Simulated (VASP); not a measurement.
# FeNi (Tetrataenite) (P4/mmm) in VASP: further runs

The runs below take FeNi (Tetrataenite) through band structure, phonons, elastic constants, with PBEsol, RPBE, LDA.

Everything below comes from runs of VASP 6.6.1. Logs are shortened: lines on timing, memory, paths and dates and some standing lists are left out, and cuts for length are marked.

## 1. The structure

The structure is tetragonal, space group P4/mmm (No. 123). Conventional cell: a = 2.533 Å, b = 2.533 Å, c = 3.582 Å, α = 90.00°, β = 90.00°, γ = 90.00°. Ni (site symmetry 4/mmm) is surrounded by 8 Fe at 2.53 Å and 4 Ni at 2.53 Å. Fe (site symmetry 4/mmm) is surrounded by 8 Ni at 2.53 Å and 4 Fe at 2.53 Å.

## 2. Band structure, PBEsol, collinear spin, ferromagnetic start

INCAR reads:

```
SYSTEM = FeNi
  PREC = Accurate
  ENCUT = 520
  EDIFF = 1E-6
  ISMEAR = -1
  SIGMA = 0.05
  LREAL = .False.
  LASPH = .True.
  NELM = 120
  ALGO = Fast
  ISIF = 2
  LWAVE = .False.
  LCHARG = .False.
  ISPIN = 2
  MAGMOM = 1 3
  LORBIT = 11
  LMAXMIX = 4
  GGA = PS
```

KPOINTS reads:

```
regular mesh
0
Gamma
  10 10 8
  0 0 0
```

POSCAR reads:

```
FeNi
1.0
    2.5330000000      0.0000000000      0.0000000000
    0.0000000000      2.5330000000      0.0000000000
    0.0000000000      0.0000000000      3.5820000000
Ni Fe
1 1
Direct
    0.5000000000      0.5000000000      0.5000000000
    0.0000000000      0.0000000000      0.0000000000
```

KPOINTS_OPT reads:

```
path GXMGZRAZ,XR,MA
10
line-mode
reciprocal
 0.0000000000  0.0000000000  0.0000000000  G
 0.0000000000  0.5000000000  0.0000000000  X

 0.0000000000  0.5000000000  0.0000000000  X
 0.5000000000  0.5000000000  0.0000000000  M

 0.5000000000  0.5000000000  0.0000000000  M
 0.0000000000  0.0000000000  0.0000000000  G

 0.0000000000  0.0000000000  0.0000000000  G
 0.0000000000  0.0000000000  0.5000000000  Z

 0.0000000000  0.0000000000  0.5000000000  Z
 0.0000000000  0.5000000000  0.5000000000  R

 0.0000000000  0.5000000000  0.5000000000  R
 0.5000000000  0.5000000000  0.5000000000  A

 0.5000000000  0.5000000000  0.5000000000  A
 0.0000000000  0.0000000000  0.5000000000  Z

 0.0000000000  0.5000000000  0.0000000000  X
 0.0000000000  0.5000000000  0.5000000000  R

 0.5000000000  0.5000000000  0.0000000000  M
 0.5000000000  0.5000000000  0.5000000000  A
```

Potentials or basis: VASP PAW PBE potentials, release 64 (Ni, Fe).

On the command line:

```console
cat potpaw_PBE.64/Ni/POTCAR potpaw_PBE.64/Fe/POTCAR > POTCAR
mpirun -np 1 vasp_std > vasp.out
```

OUTCAR:

```text
SYSTEM = FeNi
   PREC = Accurate
   ENCUT = 520
   EDIFF = 1E-6
   ISMEAR = -1
   LREAL = .False.
   LASPH = .True.
   NELM = 120
   ISIF = 2
   ISPIN = 2
   LORBIT = 11
   GGA = PS

 ion  position               nearest neighbor table
   1  0.500  0.500  0.500-   2 2.53   2 2.53   2 2.53   2 2.53   2 2.53   2 2.53   2 2.53   2 2.53

   2  0.000  0.000  0.000-   1 2.53   1 2.53   1 2.53   1 2.53   1 2.53   1 2.53   1 2.53   1 2.53

  LATTYP: Found a simple tetragonal cell.
 ALAT       =     2.5330000000
 C/A-ratio  =     1.4141334386

  Lattice vectors:

 A1 = (   2.5330000000,   0.0000000000,   0.0000000000)
 A2 = (   0.0000000000,   2.5330000000,   0.0000000000)
 A3 = (   0.0000000000,   0.0000000000,   3.5820000000)

Analysis of symmetry for initial positions (statically):
=====================================================================
 Subroutine PRICEL returns:
 Original cell was already a primitive cell.

 Routine SETGRP: Setting up the symmetry group for a
 simple tetragonal supercell.

 Subroutine GETGRP returns: Found 16 space group operations
 (whereof 16 operations were pure point group operations)
 out of a pool of 16 trial point group operations.

The static configuration has the point symmetry D_4h.

Analysis of symmetry for dynamics (positions and initial velocities):
=====================================================================
 Subroutine PRICEL returns:
 Original cell was already a primitive cell.

 Routine SETGRP: Setting up the symmetry group for a
 simple tetragonal supercell.

 Subroutine GETGRP returns: Found 16 space group operations
 (whereof 16 operations were pure point group operations)
 out of a pool of 16 trial point group operations.

The dynamic configuration has the point symmetry D_4h.

Analysis of structural, dynamic, and magnetic symmetry:
=====================================================================
 Subroutine PRICEL returns:
 Original cell was already a primitive cell.

 Routine SETGRP: Setting up the symmetry group for a
 simple tetragonal supercell.

 Subroutine GETGRP returns: Found 16 space group operations
 (whereof 16 operations were pure point group operations)
 out of a pool of 16 trial point group operations.

The overall configuration has the point symmetry D_4h.

 Subroutine INISYM returns: Found 16 space group operations
 (whereof 16 operations are pure point group operations),
 and found     1 'primitive' translations

----------------------------------------------------------------------------------------

                                     Primitive cell

  volume of cell :      22.9824

  direct lattice vectors                    reciprocal lattice vectors
     2.533000000  0.000000000  0.000000000     0.394788788  0.000000000  0.000000000
     0.000000000  2.533000000  0.000000000     0.000000000  0.394788788  0.000000000
     0.000000000  0.000000000  3.582000000     0.000000000  0.000000000  0.279173646

  length of vectors
     2.533000000  2.533000000  3.582000000     0.394788788  0.394788788  0.279173646

  position of ions in fractional coordinates (direct lattice)
     0.500000000  0.500000000  0.500000000
     0.000000000  0.000000000  0.000000000

  ion indices of the primitive-cell ions
   primitive index   ion index
                 1           1
                 2           2

----------------------------------------------------------------------------------------

 KPOINTS: regular mesh

Automatic generation of k-mesh.
 Grid dimensions read from file:
 generate k-points for:   10   10    8

 Generating k-lattice:

  Cartesian coordinates                     Fractional coordinates (reciprocal lattice)
     0.039478879  0.000000000  0.000000000     0.100000000  0.000000000  0.000000000
     0.000000000  0.039478879  0.000000000     0.000000000  0.100000000  0.000000000
     0.000000000  0.000000000  0.034896706     0.000000000  0.000000000  0.125000000

  Length of vectors
     0.039478879  0.039478879  0.034896706

  Shift w.r.t. Gamma in fractional coordinates (k-lattice)
     0.000000000  0.000000000  0.000000000

 Subroutine IBZKPT returns following result:
 ===========================================

 Found    105 irreducible k-points:

 Following reciprocal coordinates:
            Coordinates               Weight
  0.000000  0.000000  0.000000      1.000000
  0.100000  0.000000  0.000000      4.000000
  0.200000  0.000000  0.000000      4.000000
  0.300000  0.000000  0.000000      4.000000
  0.400000  0.000000  0.000000      4.000000
  0.500000  0.000000  0.000000      2.000000
[... 16 lines left out ...]
  0.100000  0.000000  0.125000      8.000000
  0.200000  0.000000  0.125000      8.000000
 [... further k-points ...]
   k-points           NKPTS =    105   k-points in BZ     NKDIM =    105   number of bands    NBANDS=     15
   number of dos      NEDOS =    301   number of ions     NIONS =      2
   total plane-waves  NPLWV =  11200
   dimension x,y,z NGX =    20 NGY =   20 NGZ =   28
   dimension x,y,z NGXF=    40 NGYF=   40 NGZF=   56
   ions per type =               1   1
   NGX,Y,Z   is equivalent  to a cutoff of  13.13, 13.13, 13.00 a.u.
   NGXF,Y,Z  is equivalent  to a cutoff of  26.25, 26.25, 25.99 a.u.
 SYSTEM =  FeNi
   PREC   = accura    normal or accurate (medium, high low for compatibility)
   ISTART =      0    job   : 0-new  1-cont  2-samecut
   ICHARG =      2    charge: 1-file 2-atom 10-const
   ISPIN  =      2    spin polarized calculation?
   LNONCOLLINEAR =      F non collinear calculations
   LSORBIT =      F    spin-orbit coupling
   LASPH  =      T    aspherical Exc in radial PAW
   ENCUT  =  520.0 eV  38.22 Ry    6.18 a.u.   4.71  4.71  6.66*2*pi/ulx,y,z
   NELM   =    120;   NELMIN=  2; NELMDL= -5     # of ELM steps
   EDIFF  = 0.1E-05   stopping-criterion for ELM
   LREAL  =      F    real-space projection
[... 11 lines left out ...]
   EMIN   =  10.00;   EMAX   =-10.00  energy-range for DOS
   EFERMI =   0.00;   METHOD = LEGACY
   ISMEAR =    -1;   SIGMA  =   0.05  broadening in eV -4-tet -1-fermi 0-gaus
   EFERMI_NEDOS =   21; number of points for ismear=-14 and -15
   IALGO  =     68    algorithm
   IMIX   =      4    mixing-type and parameters
     AMIX     =   0.40;   BMIX     =  1.00
     AMIX_MAG =   1.60;   BMIX_MAG =  1.00
  volume/ion in A,a.u.               =      11.49        77.55
  Fermi-wavevector in a.u.,A,eV,Ry     =   1.509039  2.851669 30.983152  2.277197
  Thomas-Fermi vector in A             =   2.619414
   LORBIT       =     11    0 simple, 1 ext, 2 COOP (PROOUT), +10 PAW based schemes
   GGA     = PS    functional components
   LHFCALC =     F    Hartree Fock is set to
   AEXX    =    0.0000 exact exchange contribution
   IVDW    =     0    specifies the selected vdW correction
   LEPSILON=     F    determine dielectric tensor
   LRPA    =     F    only Hartree local field effects (RPA)
 spin polarized calculation
 RMM-DIIS sequential band-by-band and
  energy-cutoff  :      520.00
  volume of cell :       22.98
 maximum number of plane-waves:       634
 NGX is ok and might be reduce to    20
   NGX =  9   NGY =  9   NGZ = 13

 number of electron      17.9999995 magnetization       3.3044888

 Free energy of the ion-electron system (eV)
  ---------------------------------------------------
  ext. energy  EPLUGINS =         0.00000000
  ---------------------------------------------------
  free energy    TOTEN  =       -15.11231654 eV

  energy without entropy =      -15.10327117  energy(sigma->0) =      -15.10779386

 E-fermi :   7.1898     XC(G=0): -13.1575

 val. band max:        7.1743357429   @ k =   0.4000   0.2000   0.1250
 cond. band min:       7.1899922607   @ k =   0.1000   0.1000   0.1250
 fundamental gap:      0.0156565178
 Fermi energy:         7.1898283826

 spin component 1

 k-point     1 :       0.0000    0.0000    0.0000
  band No.  band energies     occupation
      1      -1.5915      1.00000
      2       2.1823      1.00000
      3       2.8247      1.00000
      4       4.6405      1.00000
      5       4.6405      1.00000
      6       4.6640      1.00000
      7       5.6158      1.00000
      8       5.7349      1.00000
      9       6.4885      1.00000
     10       6.6979      0.99995
     11       6.6979      0.99995
     12       9.5018      0.00000
     13      16.2232      0.00000
     14      21.4351      0.00000
     15      21.4351      0.00000
[... 397 lines left out ...]
 k-point    24 :       0.2000    0.0000    0.1250
  band No.  band energies     occupation
      1      -0.4231      1.00000
      2       2.7016      1.00000
      3       3.2196      1.00000
      4       4.3545      1.00000
      5       4.8447      1.00000
      6       4.8478      1.00000
      7       5.2551      1.00000
      8       5.5921      1.00000
      9       5.6819      1.00000
     10       5.9743      1.00000
     11       6.5653      1.00000
     12      10.6616      0.00000
     13      16.2333      0.00000
     14      18.1068      0.00000
     15      23.2039      0.00000

 [... further k-points ...]

 spin component 2

 k-point     1 :       0.0000    0.0000    0.0000
  band No.  band energies     occupation
      1      -1.4482      1.00000
      2       3.3389      1.00000
      3       4.0242      1.00000
      4       5.8813      1.00000
      5       5.8813      1.00000
      6       6.3407      1.00000
      7       6.7525      0.99984
      8       7.5400      0.00091
      9       8.8263      0.00000
     10       8.8263      0.00000
     11       9.1756      0.00000
     12       9.6601      0.00000
     13      17.2483      0.00000
     14      21.6804      0.00000
     15      21.6804      0.00000
[... 397 lines left out ...]
 k-point    24 :       0.2000    0.0000    0.1250
  band No.  band energies     occupation
      1      -0.2689      1.00000
      2       3.8590      1.00000
      3       4.3656      1.00000
      4       5.4678      1.00000
      5       6.0528      1.00000
      6       6.5044      1.00000
      7       6.5445      1.00000
      8       6.8012      0.99958
      9       7.6624      0.00008
     10       8.5383      0.00000
     11       8.8414      0.00000
     12      11.5883      0.00000
     13      16.8044      0.00000
     14      18.8360      0.00000
     15      23.5329      0.00000

 [... further k-points ...]
[... 5 lines left out ...]
  --------------------------------------------------------------------------------------
  -------------------------------------------------------------------------------------
  Total       -1.6421007     -1.6421007     -1.6384505      0.0000000      0.0000000      0.0000000
  in kB     -114.4759865   -114.4759865   -114.2215223      0.0000000      0.0000000      0.0000000
  external PRESSURE =    -114.3911651 kB  Pullay stress =       0.0000000 kB

 VOLUME and BASIS-vectors are now :
 -----------------------------------------------------------------------------
  energy-cutoff  :      520.00
  volume of cell :       22.98
      direct lattice vectors                 reciprocal lattice vectors
     2.533000000  0.000000000  0.000000000     0.394788788  0.000000000  0.000000000
     0.000000000  2.533000000  0.000000000     0.000000000  0.394788788  0.000000000
     0.000000000  0.000000000  3.582000000     0.000000000  0.000000000  0.279173646

 POSITION                                       TOTAL-FORCE (eV/Angst)
 -----------------------------------------------------------------------------------
      1.26650      1.26650      1.79100         0.000000      0.000000      0.000000
      0.00000      0.00000      0.00000         0.000000      0.000000      0.000000
 -----------------------------------------------------------------------------------
    total drift:                               -0.000000      0.000000      0.000000

  FREE ENERGIE OF THE ION-ELECTRON SYSTEM (eV)
  ---------------------------------------------------
  free  energy   TOTEN  =       -15.1123165444 eV

  energy  without entropy=      -15.1032711740  energy(sigma->0) =      -15.10779386

 total charge

# of ion       s       p       d       tot
------------------------------------------
    1        0.509   0.518   8.302   9.329
    2        0.469   0.492   6.168   7.128
--------------------------------------------------
tot          0.978   1.010  14.469  16.457

 magnetization (x)

# of ion       s       p       d       tot
------------------------------------------
    1       -0.027  -0.061   0.724   0.635
    2       -0.000  -0.020   2.692   2.672
--------------------------------------------------
tot         -0.028  -0.081   3.416   3.307
```

Wall time 43 s (1 thread of Intel Xeon 6975P-C (Granite Rapids), shared host); peak memory 0.22 GiB.

Results:

* Free energy: -15.1123 eV
* Pressure: -11.4 GPa
* Band gap along the path: none (metal or under the smearing width)
* Net moment: 3.30 μB per cell
* Site moments: Ni +0.64; Fe +2.67 μB
* Valence electrons inside the program's atomic spheres: Ni 9.33; Fe 7.13

Levels at the corners of the path, in eV from the Fermi level:
Spin up:
| point | band 8 | band 9 | band 10 | band 11 | band 12 | band 13 |
| --- | --- | --- | --- | --- | --- | --- |
| Γ | -1.45 | -0.70 | -0.49 | -0.49 | 2.31 | 9.03 |
| X | -1.73 | -1.49 | -1.42 | 0.66 | 1.18 | 11.21 |
| X | -1.73 | -1.49 | -1.42 | 0.66 | 1.18 | 11.21 |
| M | -0.49 | -0.49 | -0.22 | 2.34 | 2.34 | 8.82 |
| M | -0.49 | -0.49 | -0.22 | 2.34 | 2.34 | 8.82 |
| Γ | -1.45 | -0.70 | -0.49 | -0.49 | 2.31 | 9.03 |
| Γ | -1.45 | -0.70 | -0.49 | -0.49 | 2.31 | 9.03 |
| Z | -1.73 | -1.61 | -1.61 | -1.16 | -1.01 | 18.42 |
| Z | -1.73 | -1.61 | -1.61 | -1.16 | -1.01 | 18.42 |
| R | -0.73 | -0.65 | -0.64 | -0.36 | -0.31 | 5.44 |
| R | -0.73 | -0.65 | -0.64 | -0.36 | -0.31 | 5.44 |
| A | -1.58 | -0.70 | -0.22 | 7.54 | 7.54 | 7.57 |
| A | -1.58 | -0.70 | -0.22 | 7.54 | 7.54 | 7.57 |
| Z | -1.73 | -1.61 | -1.61 | -1.16 | -1.01 | 18.42 |
| X | -1.73 | -1.49 | -1.42 | 0.66 | 1.18 | 11.21 |
| R | -0.73 | -0.65 | -0.64 | -0.36 | -0.31 | 5.44 |
| M | -0.49 | -0.49 | -0.22 | 2.34 | 2.34 | 8.82 |
| A | -1.58 | -0.70 | -0.22 | 7.54 | 7.54 | 7.57 |
Spin down:
```csv
point,band 5,band 6,band 7,band 8,band 9,band 10
Γ,-1.31,-0.85,-0.44,0.35,1.64,1.64
X,-1.39,-1.15,-0.91,-0.73,0.76,1.20
X,-1.39,-1.15,-0.91,-0.73,0.76,1.20
M,0.32,0.64,1.39,1.39,1.69,2.40
M,0.32,0.64,1.39,1.39,1.69,2.40
Γ,-1.31,-0.85,-0.44,0.35,1.64,1.64
Γ,-1.31,-0.85,-0.44,0.35,1.64,1.64
Z,-1.31,-0.93,-0.93,-0.37,0.28,0.86
Z,-1.31,-0.93,-0.93,-0.37,0.28,0.86
R,-1.24,-0.53,-0.33,-0.15,0.52,1.39
R,-1.24,-0.53,-0.33,-0.15,0.52,1.39
A,-1.49,-1.49,-0.75,0.32,1.18,2.40
A,-1.49,-1.49,-0.75,0.32,1.18,2.40
Z,-1.31,-0.93,-0.93,-0.37,0.28,0.86
X,-1.39,-1.15,-0.91,-0.73,0.76,1.20
R,-1.24,-0.53,-0.33,-0.15,0.52,1.39
M,0.32,0.64,1.39,1.39,1.69,2.40
A,-1.49,-1.49,-0.75,0.32,1.18,2.40
```

Caveat: the PAW data sets were made with another functional, which shifts forces and pressure a little.

(Continued in part 2 of 2.)
